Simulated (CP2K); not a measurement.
Ga2AsP under changes of volume

One of the cells (21.461 Å³/atom); the others are scaled copies at fixed shape and fractional positions:

```
As Ga P
1.0
     6.80663    0.00000    0.00000
     5.67195    3.76286    0.00000
     5.67195    1.71035    3.35169
As Ga P
1 2 1
Direct
  0.87507 0.87507 0.87507
  0.49751 0.49751 0.49751
  0.00244 0.00244 0.00244
  0.37498 0.37498 0.37498
```

The cell comes from a database or a generator and needn't be the stable form of this composition.

- Program: CP2K 2026.2
- Functional: PBE
- Potentials or basis: POTENTIAL_UZH As GTH-PBE-q5, Ga GTH-PBE-q13, P GTH-PBE-q5; TZVP-MOLOPT-PBE-GTH basis
- Density cutoff: 6123 eV
- k mesh: 8 × 8 × 8
- Occupations: fermi-dirac, width 0.05 eV
- Spin: no spin polarisation

```tsv
volume (Å³/atom)	energy over the lowest point (meV/atom)	pressure (GPa)	gap on the mesh (eV)
20.174	?	?	?
20.603	45.14	7.5	1.21
21.032	27.52	5.7	1.09
21.461	14.68	4.0	0.95
21.890	6.11	2.5	0.81
22.320	1.36	1.1	0.67
22.749	0.00	-0.1	0.53
```

Q: What does the run at 20.174 Å³/atom give?

A: Energy over the lowest point 68.10 meV/atom; pressure 9.6 GPa; gap on the mesh 1.30 eV.

Worked out: A Birch-Murnaghan fit of order 3 (a polynomial in V^(-2/3)) to the other rows has its minimum at 22.72 Å³/atom with B0 = V·E''(V) = 60 GPa and B' = 5.0 at fixed shape and positions, which overstates the stiffness. It gives 68.14 meV/atom at 20.174 Å³/atom, against the run's 68.10, and -dE/dV = 9.7 GPa, against 9.6. A parabola through the other rows of the gap, of slope -5.78 eV per unit of ln V there, extrapolates to 1.34 eV, against the run's 1.30.

Energies are extrapolated to zero smearing.

Caveats: the basis of atomic orbitals isn't converged, which shifts pressures, moduli and gaps.

A mesh can miss the band edges. Spin-orbit coupling on As, Ga is left out.

Cost: 7 timed runs behind this (PBE single point; inputs of 4 atoms) took 3.3 to 4.8 min of wall time each (median 4 min), on one thread of Intel Xeon Platinum 8375C (Ice Lake). Launch command: `OMP_NUM_THREADS=1 cp2k.psmp -i ga2asp_eos.inp -o ga2asp_eos.out`. The hosts were shared with other jobs, which can slow a run.
